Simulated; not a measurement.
# LiTiO2: one candidate structure

Where does LiTiO2 go from the start given, structure listed in a database for this formula (Fd-3m, No. 227)?

Method: DFT PBE, scalar-relativistic, plane waves, PAW.

1 further run of the same task is left out (it didn't finish).

### 1 Starting point

The structure is cubic, space group Fd-3m (No. 227). Conventional cell: a = 8.298 Å, b = 8.298 Å, c = 8.298 Å, α = 90.00°, β = 90.00°, γ = 90.00°. Li (site symmetry -3m) is surrounded by 6 O at 2.11 Å. Around Ti (site symmetry -3m) lie 6 O at 2.04 Å. O (site symmetry 3m) is surrounded by 3 Ti at 2.04 Å and 3 Li at 2.11 Å.

Coordinates:

```cif
data_structure
_symmetry_space_group_name_H-M 'P 1'
_symmetry_Int_Tables_number 1
_cell_length_a 5.8676
_cell_length_b 5.8676
_cell_length_c 5.8676
_cell_angle_alpha 60.000
_cell_angle_beta 60.000
_cell_angle_gamma 60.000
_cell_volume 142.85
loop_
_atom_site_label
_atom_site_type_symbol
_atom_site_fract_x
_atom_site_fract_y
_atom_site_fract_z
_atom_site_occupancy
Li1 Li 0.62500 0.12500 0.12500 1
Li2 Li 0.12500 0.12500 0.62500 1
Li3 Li 0.12500 0.62500 0.12500 1
Li4 Li 0.12500 0.12500 0.12500 1
Ti1 Ti 0.62500 0.62500 0.12500 1
Ti2 Ti 0.62500 0.12500 0.62500 1
Ti3 Ti 0.12500 0.62500 0.62500 1
Ti4 Ti 0.62500 0.62500 0.62500 1
O1 O 0.87121 0.38636 0.87121 1
O2 O 0.37879 0.37879 0.37879 1
O3 O 0.87121 0.87121 0.38636 1
O4 O 0.38636 0.87121 0.87121 1
O5 O 0.87121 0.87121 0.87121 1
O6 O 0.86364 0.37879 0.37879 1
O7 O 0.37879 0.86364 0.37879 1
O8 O 0.37879 0.37879 0.86364 1
```

### 2 Quick check of gap, pressure and forces

input.yaml

```yaml
crystal:
  lattice:
    - [0.0, 4.1490186694, 4.1490186694]
    - [4.1490186694, 0.0, 4.1490186694]
    - [4.1490186694, 4.1490186694, 0.0]
  atoms:
    - { symbol: Li, position: [0.625, 0.125, 0.125] }
    - { symbol: Li, position: [0.125, 0.125, 0.625] }
    - { symbol: Li, position: [0.125, 0.625, 0.125] }
    - { symbol: Li, position: [0.125, 0.125, 0.125] }
    - { symbol: Ti, position: [0.625, 0.625, 0.125], spin: 1.0 }
    - { symbol: Ti, position: [0.625, 0.125, 0.625], spin: 1.0 }
    - { symbol: Ti, position: [0.125, 0.625, 0.625], spin: 1.0 }
    - { symbol: Ti, position: [0.625, 0.625, 0.625], spin: 1.0 }
    - { symbol: O, position: [0.87121174, 0.38636477, 0.87121174] }
    - { symbol: O, position: [0.37878826, 0.37878826, 0.37878826] }
    - { symbol: O, position: [0.87121174, 0.87121174, 0.38636477] }
    - { symbol: O, position: [0.38636477, 0.87121174, 0.87121174] }
    - { symbol: O, position: [0.87121174, 0.87121174, 0.87121174] }
    - { symbol: O, position: [0.86363523, 0.37878826, 0.37878826] }
    - { symbol: O, position: [0.37878826, 0.86363523, 0.37878826] }
    - { symbol: O, position: [0.37878826, 0.37878826, 0.86363523] }
basis:
  ecutwfc: 420
kpoints:
  mp_grid: { grid: [4, 4, 4] }
hamiltonian:
  xc: pbe
scf:
  occupations: { method: gaussian, width: 0.1 }
  lower_state_search: "off"
output:
  forces: true
  stress: true
  eigenvalues: true
  populations: true
magnetization:
  spin_polarized: true
```

Launch:

```
> dft run input.yaml --threads 1 --pin off --max-ram 2560MiB --backend cpu --events-out ev --progress --plain --runs-dir out
```

The log of the run, shortened:

```text
Warning: RAYON_NUM_THREADS=1 ignored (pool sized by the plan → 1); use --threads N
[...]
Pseudopotentials: kind: paw
Pseudopotential: Li, paw, valence charge 3, recommended cutoff 420 eV (normal), Li.paw
Pseudopotential: Ti, paw, valence charge 12, recommended cutoff 420 eV (normal), Ti.paw
Pseudopotential: O, paw, valence charge 6, recommended cutoff 420 eV (normal), O.paw
Functional definition: PBE
[...]
Crystal: 16 atoms, lattice volume = 142.845 Å³
Basis set: ecut = 420 eV, 2741 PW (Γ), exchange–correlation on 80×80×80 points (8 copies of the dense FFT grid, shifted against one another)
Bands: 72, of which v1, the nominal top of the filled ones, is band 54 counted from 1 (53 counted from 0)
Symmetry: 48 space group operations
Space group: Fd-3m (ITA 227), of the structure as read, at distance tolerance 5.2e-5 Å
[...]
WARN: the starting moments were not kept: the SCF closed with an absolute magnetisation of 4.8e-5 μB, where they sum to 4 μB in size (4 sites). That is at most 0.1 of that sum. Measured as dr2_m measures the in/out step, that magnetisation stands 2.6e-10 eV from none, at or under the [...]
  atom   8  Ti     0.00000000    -0.00000000     0.00000000
[...]
--- Stress (GPa, compression-positive) ---
        4.222484      -0.000000      -0.000000
       -0.000000       4.222484      -0.000000
        0.000000       0.000000       4.222484
  P = ⅓ Tr σ = 4.2225 GPa (42.225 kbar)
--- Band table (eV; the first three rows and the last of 16) ---
[...]
--- Löwdin populations: 16 sites ---
  site symbol       q [e]    m [muB]
     0     Li      2.2783     0.0000
     1     Li      2.2783     0.0000
     2     Li      2.2783     0.0000
     3     Li      2.2783     0.0000
     4     Ti     10.9537    -0.0000
     5     Ti     10.9537    -0.0000
     6     Ti     10.9537    -0.0000
     7     Ti     10.9537    -0.0000
     8      O      6.8165    -0.0000
     9      O      6.8165    -0.0000
    10      O      6.8165    -0.0000
    11      O      6.8165    -0.0000
    12      O      6.8165    -0.0000
    13      O      6.8165    -0.0000
    14      O      6.8165    -0.0000
    15      O      6.8165    -0.0000
  spilling = 0.005000 (of n_electrons = 108.000000)
```

Wall time 21 s (1 thread of Oxide Virtual Turin-like (Zen 5), shared host); peak memory 0.55 GiB.

Per atom:

```
atom  Löwdin electrons
 Li1              2.28
 Li2              2.28
 Li3              2.28
 Li4              2.28
 Ti5             10.95
 Ti6             10.95
 Ti7             10.95
 Ti8             10.95
  O9              6.82
 O10              6.82
 O11              6.82
 O12              6.82
 O13              6.82
 O14              6.82
 O15              6.82
 O16              6.82
```

The Löwdin counts miss 0.54 of the 108 electrons, which the atomic orbitals do not span, so they are no charges.

The probe gives pressure 4.2 GPa, largest force 0.19 eV/Å, gap on this mesh none (metal). Stress or forces are large, so a loose relaxation on a coarse mesh comes first.

(Continued in part 2 of 3.)
